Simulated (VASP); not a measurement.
# MnAu (Pm-3m) in VASP: settings compared

One crystal, MnAu, is run at these levels: RPBE+U, BLYP+D3, PBE+U, revPBE+D2; tasks: band structure, density of states, optical spectrum.

Everything below comes from runs of VASP 6.6.1. Logs are shortened: lines on timing, memory, paths and dates and some standing lists are left out, and cuts for length are marked.

## 1. Starting point

Symmetry: Pm-3m, No. 221, cubic system. The conventional cell has a = 3.208 Å, b = 3.208 Å, c = 3.208 Å, α = 90.00°, β = 90.00°, γ = 90.00°. Au (site symmetry m-3m) is surrounded by 8 Mn at 2.78 Å. Around Mn (site symmetry m-3m) lie 8 Au at 2.78 Å.

The cell comes from a database or a generator and needn't be the stable form of this composition.

## 2. Band structure, RPBE+U, non-collinear spin, ferromagnetic start, spin-orbit coupling

run.py reads:

```python
from ase.calculators.vasp import Vasp
from ase.dft.bandgap import bandgap
from ase.io import read

atoms = read('MnAu.cif', primitive_cell=True, subtrans_included=False)
atoms.set_initial_magnetic_moments([[0.0, 0.0, 0.0], [2.309, 2.309, 2.309]])
calc = Vasp(
    directory='calc',
    xc='rpbe',
    pp='PBE',
    setups='recommended',
    prec='Accurate',
    encut=520,
    ediff=1e-06,
    ismear=1,
    sigma=0.1,
    lreal=False,
    lasph=True,
    nelm=150,
    algo='Normal',
    isif=2,
    lwave=False,
    lcharg=True,
    lorbit=11,
    lsorbit=True,
    gga_compat=False,
    lorbmom=True,
    lmaxmix=4,
    ldautype=2,
    ldauprint=1,
    ldau_luj={'Au': {'L': 2, 'U': 4, 'J': 1.0}, 'Mn': {'L': 2, 'U': 3, 'J': 1.0}},
    kpts=[6, 6, 6],
    gamma=True,
    nbands=25,
)
atoms.calc = calc

print('energy (eV):', atoms.get_potential_energy())
print('free energy (eV):', atoms.get_potential_energy(force_consistent=True))
efermi = calc.get_fermi_level()
print('Fermi level (eV):', efermi)
path = atoms.cell.bandpath(npoints=60, eps=1e-4)
print('path:', path.path)
calc.set(kpts=path.kpts, reciprocal=True, icharg=11, isym=0, lcharg=False)
calc.calculate(atoms)
print('gap on the path (eV):', bandgap(calc, efermi=efermi)[0])
print('direct gap on the path (eV):', bandgap(calc, efermi=efermi, direct=True)[0])
```

MnAu.cif reads:

```cif
data_MnAu
_cell_length_a 3.20775807
_cell_length_b 3.20775807
_cell_length_c 3.20775807
_cell_angle_alpha 90.00000000
_cell_angle_beta 90.00000000
_cell_angle_gamma 90.00000000
_space_group_name_H-M_alt 'Pm-3m'
_space_group_name_Hall '-P 4 2 3'
_space_group_IT_number 221
loop_
_space_group_symop_operation_xyz
'x,y,z'
'-x,-y,-z'
'-y,x,z'
'y,-x,-z'
'-x,-y,z'
'x,y,-z'
'y,-x,z'
'-y,x,-z'
'x,-y,-z'
'-x,y,z'
'-y,-x,-z'
'y,x,z'
'-x,y,-z'
'x,-y,z'
'y,x,-z'
'-y,-x,z'
'z,x,y'
'-z,-x,-y'
'z,-y,x'
'-z,y,-x'
'z,-x,-y'
'-z,x,y'
'z,y,-x'
'-z,-y,x'
'-z,x,-y'
'z,-x,y'
'-z,-y,-x'
'z,y,x'
'-z,-x,y'
'z,x,-y'
'-z,y,x'
'z,-y,-x'
'y,z,x'
'-y,-z,-x'
'x,z,-y'
'-x,-z,y'
'-y,z,-x'
'y,-z,x'
'-x,z,y'
'x,-z,-y'
'-y,-z,x'
'y,z,-x'
'-x,-z,-y'
'x,z,y'
'y,-z,-x'
'-y,z,x'
'x,-z,y'
'-x,z,-y'
loop_
_atom_site_label
_atom_site_type_symbol
_atom_site_symmetry_multiplicity
_atom_site_Wyckoff_symbol
_atom_site_fract_x
_atom_site_fract_y
_atom_site_fract_z
_atom_site_occupancy
Au1 Au 1 a 0.0000000000 0.0000000000 0.0000000000 1
Mn1 Mn 1 b 0.5000000000 0.5000000000 0.5000000000 1
```

Potentials or basis: VASP PAW PBE potentials, release 64 (Au, Mn_pv).

On the command line:

```
$ python run.py
```

Log:

```text
energy (eV): -9.18663791
free energy (eV): -9.18672486
Fermi level (eV): 8.91666386
path: GXMGRX,MR
gap on the path (eV): 0.0
direct gap on the path (eV): 0.0
```

OUTCAR:

```text
ENCUT = 520.000000
   EDIFF = 1.00e-06
   GGA = RP
   PREC = Accurate
   ICHARG = 11
   ISIF = 2
   ISMEAR = 1
   ISYM = 0
   LORBIT = 11
   NELM = 150
   LASPH = .TRUE.
   LSORBIT = .TRUE.
   LREAL = .FALSE.
   ISPIN = 2

 ion  position               nearest neighbor table
   1  0.000  0.000  0.000-   2 2.78   2 2.78   2 2.78   2 2.78   2 2.78   2 2.78   2 2.78   2 2.78

   2  0.500  0.500  0.500-   1 2.78   1 2.78   1 2.78   1 2.78   1 2.78   1 2.78   1 2.78   1 2.78

IMPORTANT INFORMATION: All symmetrisations will be switched off!
NOSYMM: (Re-)initialisation of all symmetry stuff for point group C_1.

----------------------------------------------------------------------------------------

                                     Primitive cell

  volume of cell :      33.0069

  direct lattice vectors                    reciprocal lattice vectors
     3.207758070  0.000000000  0.000000000     0.311744208  0.000000000  0.000000000
     0.000000000  3.207758070  0.000000000     0.000000000  0.311744208  0.000000000
     0.000000000  0.000000000  3.207758070     0.000000000  0.000000000  0.311744208

  length of vectors
     3.207758070  3.207758070  3.207758070     0.311744208  0.311744208  0.311744208

  position of ions in fractional coordinates (direct lattice)
     0.000000000  0.000000000  0.000000000
     0.500000000  0.500000000  0.500000000

  ion indices of the primitive-cell ions
   primitive index   ion index
                 1           1
                 2           2

----------------------------------------------------------------------------------------

 KPOINTS: KPOINTS created by Atomic Simulation Env

Read explicit list of k-points.

 Found     60 k-points:

 Following reciprocal coordinates:
            Coordinates               Weight
  0.000000  0.000000  0.000000      0.016667
  0.000000  0.071429  0.000000      0.016667
  0.000000  0.142857  0.000000      0.016667
  0.000000  0.214286  0.000000      0.016667
  0.000000  0.285714  0.000000      0.016667
  0.000000  0.357143  0.000000      0.016667
[... 16 lines left out ...]
  0.136364  0.136364  0.000000      0.016667
  0.090909  0.090909  0.000000      0.016667
 [... further k-points ...]
   k-points           NKPTS =     60   k-points in BZ     NKDIM =     60   number of bands    NBANDS=     25
   number of dos      NEDOS =    301   number of ions     NIONS =      2
   total plane-waves  NPLWV =  13824
   dimension x,y,z NGX =    24 NGY =   24 NGZ =   24
   dimension x,y,z NGXF=    48 NGYF=   48 NGZF=   48
   ions per type =               1   1
   NGX,Y,Z   is equivalent  to a cutoff of  12.44, 12.44, 12.44 a.u.
   NGXF,Y,Z  is equivalent  to a cutoff of  24.88, 24.88, 24.88 a.u.
 SYSTEM =  unknown system
   PREC   = accura    normal or accurate (medium, high low for compatibility)
   ISTART =      0    job   : 0-new  1-cont  2-samecut
   ICHARG =     11    charge: 1-file 2-atom 10-const
   ISPIN  =      1    spin polarized calculation?
   LNONCOLLINEAR =      T non collinear calculations
   LSORBIT =      T    spin-orbit coupling
   LASPH  =      T    aspherical Exc in radial PAW
   ENCUT  =  520.0 eV  38.22 Ry    6.18 a.u.   5.96  5.96  5.96*2*pi/ulx,y,z
   NELM   =    150;   NELMIN=  2; NELMDL=  0     # of ELM steps
[... 841 lines left out ...]

------------------------ aborting loop because EDIFF is reached ----------------------------------------

  FORCE on cell =-STRESS in cart. coord.  units (eV):
  Direction    XX          YY          ZZ          XY          YZ          ZX
  --------------------------------------------------------------------------------------
  -------------------------------------------------------------------------------------
  Total        4.1403236     11.8487865     -1.8299625      0.1330078      0.2962236      0.8110633
  in kB      200.9740792    575.1480320    -88.8276039      6.4562886     14.3788903     39.3695559
  external PRESSURE =     229.0981691 kB  Pullay stress =       0.0000000 kB

 VOLUME and BASIS-vectors are now :
 -----------------------------------------------------------------------------
  energy-cutoff  :      520.00
  volume of cell :       33.01
      direct lattice vectors                 reciprocal lattice vectors
     3.207758070  0.000000000  0.000000000     0.311744208  0.000000000  0.000000000
     0.000000000  3.207758070  0.000000000     0.000000000  0.311744208  0.000000000
     0.000000000  0.000000000  3.207758070     0.000000000  0.000000000  0.311744208

 POSITION                                       TOTAL-FORCE (eV/Angst)
 -----------------------------------------------------------------------------------
      0.00000      0.00000      0.00000         0.011681     -0.036743      0.027983
      1.60388      1.60388      1.60388        -0.011681      0.036743     -0.027983
 -----------------------------------------------------------------------------------
    total drift:                                0.002855     -0.005200     -0.000962

  FREE ENERGIE OF THE ION-ELECTRON SYSTEM (eV)
  ---------------------------------------------------
  free  energy   TOTEN  =        -8.8554947358 eV

  energy  without entropy=       -8.8547785937  energy(sigma->0) =       -8.85525602

 orbital moment (x)

 # of ion     p       d       tot
 ----------------------------------------
  1         0.006   0.011   0.017
  2        -0.000  -0.002  -0.003
 ----------------------------------------
            0.005   0.009   0.014

 orbital moment (y)

 # of ion     p       d       tot
 ----------------------------------------
  1         0.004   0.012   0.016
  2        -0.000   0.003   0.002
 ----------------------------------------
            0.003   0.015   0.018

 orbital moment (z)

 # of ion     p       d       tot
 ----------------------------------------
  1         0.023   0.008   0.031
  2        -0.010  -0.004  -0.014
 ----------------------------------------
            0.013   0.004   0.017

 Spin-Orbit-Coupling matrix elements

 Ion:    1  E_soc:     -0.6214733
 l=   1
     0.0000000    -0.0362109    -0.0560452
    -0.0362109     0.0000000    -0.0266240
    -0.0560452    -0.0266240     0.0000000
 l=   2
     0.0000000    -0.0124824     0.0000000    -0.0125621    -0.0546000
    -0.0124824     0.0000000    -0.0375459    -0.0119048    -0.0125669
     0.0000000    -0.0375459     0.0000000    -0.0376096     0.0000000
    -0.0125621    -0.0119048    -0.0376096     0.0000000    -0.0125848
    -0.0546000    -0.0125669     0.0000000    -0.0125848     0.0000000
 l=   3
     0.0000000     0.0000000     0.0000000     0.0000000     0.0000000     0.0000000     0.0000000
     0.0000000     0.0000000     0.0000000     0.0000000     0.0000000     0.0000000     0.0000000
     0.0000000     0.0000000     0.0000000     0.0000000     0.0000000     0.0000000     0.0000000
     0.0000000     0.0000000     0.0000000     0.0000000     0.0000000     0.0000000     0.0000000
     0.0000000     0.0000000     0.0000000     0.0000000     0.0000000     0.0000000     0.0000000
     0.0000000     0.0000000     0.0000000     0.0000000     0.0000000     0.0000000     0.0000000
     0.0000000     0.0000000     0.0000000     0.0000000     0.0000000     0.0000000     0.0000000

 Ion:    2  E_soc:     -0.0261341
 l=   1
     0.0000000    -0.0036995    -0.0026940
    -0.0036995     0.0000000    -0.0036729
    -0.0026940    -0.0036729     0.0000000
 l=   2
     0.0000000    -0.0003618     0.0000000    -0.0003791    -0.0006774
    -0.0003618     0.0000000    -0.0004267    -0.0004468    -0.0001770
     0.0000000    -0.0004267     0.0000000    -0.0003981     0.0000000
    -0.0003791    -0.0004468    -0.0003981     0.0000000    -0.0001337
    -0.0006774    -0.0001770     0.0000000    -0.0001337     0.0000000
 l=   3
     0.0000000     0.0000000     0.0000000     0.0000000     0.0000000     0.0000000     0.0000000
     0.0000000     0.0000000     0.0000000     0.0000000     0.0000000     0.0000000     0.0000000
     0.0000000     0.0000000     0.0000000     0.0000000     0.0000000     0.0000000     0.0000000
     0.0000000     0.0000000     0.0000000     0.0000000     0.0000000     0.0000000     0.0000000
     0.0000000     0.0000000     0.0000000     0.0000000     0.0000000     0.0000000     0.0000000
     0.0000000     0.0000000     0.0000000     0.0000000     0.0000000     0.0000000     0.0000000
     0.0000000     0.0000000     0.0000000     0.0000000     0.0000000     0.0000000     0.0000000

 total charge

# of ion       s       p       d       tot
------------------------------------------
    1        0.587   0.431   8.843   9.862
    2        0.245   6.198   5.009  11.452
--------------------------------------------------
tot          0.832   6.630  13.852  21.314

 magnetization (x)

# of ion       s       p       d       tot
------------------------------------------
    1       -0.039  -0.037   0.059  -0.016
    2        0.016   0.016   2.331   2.363
--------------------------------------------------
tot         -0.022  -0.021   2.390   2.347

 magnetization (y)

# of ion       s       p       d       tot
------------------------------------------
    1       -0.039  -0.037   0.059  -0.016
    2        0.016   0.016   2.331   2.363
--------------------------------------------------
tot         -0.022  -0.021   2.390   2.348

 magnetization (z)

# of ion       s       p       d       tot
------------------------------------------
    1       -0.039  -0.026   0.060  -0.005
    2        0.017   0.025   2.330   2.371
--------------------------------------------------
tot         -0.022  -0.001   2.389   2.366
```

INCAR:

```text
ENCUT = 520.000000
SIGMA = 0.100000
EDIFF = 1.00e-06
ALGO = Normal
GGA = RP
PREC = Accurate
ICHARG = 11
ISIF = 2
ISMEAR = 1
ISYM = 0
LDAUPRINT = 1
LDAUTYPE = 2
LMAXMIX = 4
LORBIT = 11
NBANDS = 25
NELM = 150
LASPH = .TRUE.
LCHARG = .FALSE.
LWAVE = .FALSE.
LSORBIT = .TRUE.
GGA_COMPAT = .FALSE.
LORBMOM = .TRUE.
LREAL = .FALSE.
LDAU = .TRUE.
LDAUL = 2 2
LDAUU = 4.000 3.000
LDAUJ = 1.000 1.000
ISPIN = 2
MAGMOM = 3*0.0000 3*2.3090
```

Wall time 4.3 min (1 thread of AMD EPYC 7R13 (Zen 3), shared host); peak memory 0.21 GiB.

What came out:

```
Net moment : 4.43 μB per cell
```

Moments on the atoms (μB; x, y, z):
```
Au  -0.02 -0.02 -0.01
Mn   2.36  2.36  2.37
```

Caveat: the log is that of the step along the path at fixed density, whose energy, stress, charges and moments have no meaning; the PAW data sets were made with another functional, which shifts forces and pressure a little; the U is typed as a test and isn't derived for this compound. The state reached can hang on the start; a lower one may exist.

## 3. Band structure, BLYP+D3, collinear spin, random start, spin-orbit coupling (volume scaled by 0.88)

INCAR reads:

```
PREC = Accurate ; ENCUT = 520
EDIFF = 1E-7 ; ISMEAR = 1
SIGMA = 0.1 ; LREAL = F
LASPH = T ; NELM = 120
ALGO = Normal ; ISIF = 2
LWAVE = F ; LCHARG = F
MAGMOM = 0 0 0 3.242 0.099 0.208 ; LORBIT = 11
LSORBIT = T ; GGA_COMPAT = F
LORBMOM = T ; LMAXMIX = 4
GGA = B5 ; ALDAX = 1.0
AGGAX = 1.0 ; AGGAC = 1.0
ALDAC = 0.0 ; IVDW = 11
VDW_S6 = 1.0 ; VDW_S8 = 1.682
VDW_SR = 1.094 ; VDW_SR8 = 1.0
NBANDS = 36
```

KPOINTS reads:

```
regular mesh
0
Gamma
  6 6 6
```

POSCAR reads:

```
MnAu
1.0
    3.0739431427      0.0000000000      0.0000000000
    0.0000000000      3.0739431427      0.0000000000
    0.0000000000      0.0000000000      3.0739431427
Au Mn
1 1
Cartesian
    0.0000000000      0.0000000000      0.0000000000
    1.5369715714      1.5369715714      1.5369715714
```

KPOINTS_OPT reads:

```
path GXMGRX,MR
20
line-mode
reciprocal
 0.0000000000  0.0000000000  0.0000000000  G
 0.0000000000  0.5000000000  0.0000000000  X

 0.0000000000  0.5000000000  0.0000000000  X
 0.5000000000  0.5000000000  0.0000000000  M

 0.5000000000  0.5000000000  0.0000000000  M
 0.0000000000  0.0000000000  0.0000000000  G

 0.0000000000  0.0000000000  0.0000000000  G
 0.5000000000  0.5000000000  0.5000000000  R

 0.5000000000  0.5000000000  0.5000000000  R
 0.0000000000  0.5000000000  0.0000000000  X

 0.5000000000  0.5000000000  0.0000000000  M
 0.5000000000  0.5000000000  0.5000000000  R
```

Potentials or basis: VASP PAW PBE potentials, release 64 (Au, Mn_pv).

On the command line:

```
$ cat potpaw_PBE.64/Au/POTCAR potpaw_PBE.64/Mn_pv/POTCAR > POTCAR
$ mpirun -np 1 vasp_ncl > vasp.out
```

OUTCAR:

```text
PREC = Accurate
   ENCUT = 520
   EDIFF = 1E-7
   ISMEAR = 1
   LREAL = F
   LASPH = T
   NELM = 120
   ISIF = 2
   LORBIT = 11
   LSORBIT = T
   GGA = B5
   IVDW = 11
 IVDW          = 11

 ion  position               nearest neighbor table
   1  0.000  0.000  0.000-   2 2.66   2 2.66   2 2.66   2 2.66   2 2.66   2 2.66   2 2.66   2 2.66

   2  0.500  0.500  0.500-   1 2.66   1 2.66   1 2.66   1 2.66   1 2.66   1 2.66   1 2.66   1 2.66

  LATTYP: Found a simple cubic cell.
 ALAT       =     3.0739431427

  Lattice vectors:

 A1 = (   3.0739431427,   0.0000000000,   0.0000000000)
 A2 = (   0.0000000000,   3.0739431427,   0.0000000000)
 A3 = (   0.0000000000,   0.0000000000,   3.0739431427)

Analysis of symmetry for initial positions (statically):
=====================================================================
 Subroutine PRICEL returns:
 Original cell was already a primitive cell.

[... 1204 lines left out ...]
 l=   3
     0.0000000     0.0000000     0.0000000     0.0000000     0.0000000     0.0000000     0.0000000
     0.0000000     0.0000000     0.0000000     0.0000000     0.0000000     0.0000000     0.0000000
     0.0000000     0.0000000     0.0000000     0.0000000     0.0000000     0.0000000     0.0000000
     0.0000000     0.0000000     0.0000000     0.0000000     0.0000000     0.0000000     0.0000000
     0.0000000     0.0000000     0.0000000     0.0000000     0.0000000     0.0000000     0.0000000
     0.0000000     0.0000000     0.0000000     0.0000000     0.0000000     0.0000000     0.0000000
     0.0000000     0.0000000     0.0000000     0.0000000     0.0000000     0.0000000     0.0000000

 Ion:    2  E_soc:     -0.0271552
 l=   1
     0.0000000    -0.0037199    -0.0036693
    -0.0037199     0.0000000    -0.0036691
    -0.0036693    -0.0036691     0.0000000
 l=   2
     0.0000000    -0.0003118     0.0000000    -0.0000624    -0.0008168
    -0.0003118     0.0000000    -0.0001489    -0.0003111    -0.0000496
     0.0000000    -0.0001489     0.0000000    -0.0006130     0.0000000
    -0.0000624    -0.0003111    -0.0006130     0.0000000    -0.0002057
    -0.0008168    -0.0000496     0.0000000    -0.0002057     0.0000000
 l=   3
     0.0000000     0.0000000     0.0000000     0.0000000     0.0000000     0.0000000     0.0000000
     0.0000000     0.0000000     0.0000000     0.0000000     0.0000000     0.0000000     0.0000000
     0.0000000     0.0000000     0.0000000     0.0000000     0.0000000     0.0000000     0.0000000
     0.0000000     0.0000000     0.0000000     0.0000000     0.0000000     0.0000000     0.0000000
     0.0000000     0.0000000     0.0000000     0.0000000     0.0000000     0.0000000     0.0000000
     0.0000000     0.0000000     0.0000000     0.0000000     0.0000000     0.0000000     0.0000000
     0.0000000     0.0000000     0.0000000     0.0000000     0.0000000     0.0000000     0.0000000

 total charge

# of ion       s       p       d       tot
------------------------------------------
    1        0.718   0.516   8.683   9.918
    2        0.303   6.257   5.078  11.638
--------------------------------------------------
tot          1.021   6.773  13.761  21.556

 magnetization (x)

# of ion       s       p       d       tot
------------------------------------------
    1       -0.051  -0.022   0.173   0.099
    2        0.014   0.018   3.569   3.601
--------------------------------------------------
tot         -0.037  -0.004   3.741   3.700

 magnetization (y)

# of ion       s       p       d       tot
------------------------------------------
    1       -0.002  -0.001   0.005   0.003
    2        0.000   0.001   0.109   0.110
--------------------------------------------------
tot         -0.001  -0.000   0.114   0.113

 magnetization (z)

# of ion       s       p       d       tot
------------------------------------------
    1       -0.003  -0.001   0.011   0.006
    2        0.001   0.001   0.229   0.231
--------------------------------------------------
tot         -0.002  -0.000   0.240   0.237
```

It took 15 min on 1 thread of AMD EPYC 7R13 (Zen 3), shared host; peak memory 0.41 GiB.

Results:

```yaml
Free_energy: -12.2476 eV
Pressure: 20.3 GPa
Net_moment: 3.85 μB per cell
Valence_electrons_inside_the_program's_atomic_spheres: Au 9.92; Mn 11.64
Dispersion_energy_per_atom: -1.015 eV
```

Moments on the atoms (μB; x, y, z):
```
Au  0.10 0.00 0.01
Mn  3.60 0.11 0.23
```

Caveat: the PAW data sets were made with another functional, which shifts forces and pressure a little.

(Part 1 of 2 ends here.)
